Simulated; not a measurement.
## Ga$_{2}$Cu: do energies and stresses tell the same story?

The calculation used DFT r2SCAN, scalar-relativistic, plane waves, PAW.

Plane waves to 500 eV, a k mesh through Γ of 16×16×8 on the computed 3-atom cell and Gaussian smearing (0.10 eV); no spin polarisation.

Relaxed cell: P4/mmm, a = 2.820 Å, b = 2.820 Å, c = 5.734 Å, α = 90.00°, β = 90.00°, γ = 90.00°, 3 atoms in the primitive cell. Whether it is the stable form of this composition wasn't checked.

Energies at zero smearing and pressures from the stress tensor, at volumes with shape and atoms relaxed:
| V (Å³/atom) | E − E(first) (meV/atom) | P (GPa) |
| --- | --- | --- |
| 13.379 | 0.00 | 16.20 |
| 13.835 | -38.36 | 10.97 |
| 14.291 | -63.11 | 6.62 |
| 14.747 | -76.64 | 3.00 |
| 15.203 | -80.75 | -0.04 |
| 15.659 | -76.94 | -2.57 |
| 16.115 | -66.61 | -4.64 |
| 16.723 | -44.62 | -6.90 |

Q: Check P = −dE/dV between neighbouring volumes, and get the bulk modulus from the pressures alone.

A: With 1 eV/Å³ = 160.2 GPa:
```
middle V (Å³/atom)  −ΔE/ΔV (GPa) mean P (GPa)
            13.607        13.477        13.582
            14.063         8.694         8.795
            14.519         4.752         4.813
            14.975         1.444         1.480
            15.431        -1.339        -1.305
            15.887        -3.629        -3.606
            16.419        -5.791        -5.771
```

The two differ by 0.11 GPa at most. The mean of two end pressures misses the average over a step by about ΔV² P″/12, up to 0.08 GPa here; with that taken off 0.04 GPa remains. The stress is the derivative of the free energy, not of the energy at zero smearing, and with free energies 0.01 GPa remains. Around V = 15.203 Å³/atom, the two neighbours give B = −V ΔP/ΔV = 15.203 × 5.57 / 0.912 = 92.8 GPa, against B0 = 91.7 GPa from the Birch–Murnaghan fit of the energies.

Wall-clock times with 3 atoms in the input, where recorded: r2SCAN single point, 2.1 min; r2SCAN fixed-volume relaxation (7 runs), 1.8 to 2.2 min each; r2SCAN cell relaxation, 2.2 min. They ran on one thread of Intel Xeon Platinum 8259CL (Skylake/Cascade Lake). Launch command: `dft run input.yaml --threads 1 --pin off --max-ram 2560MiB --backend cpu --events-out ev --progress --plain --runs-dir out`. Each time covers all that its run computed. The hosts were shared, and the program was a development build.
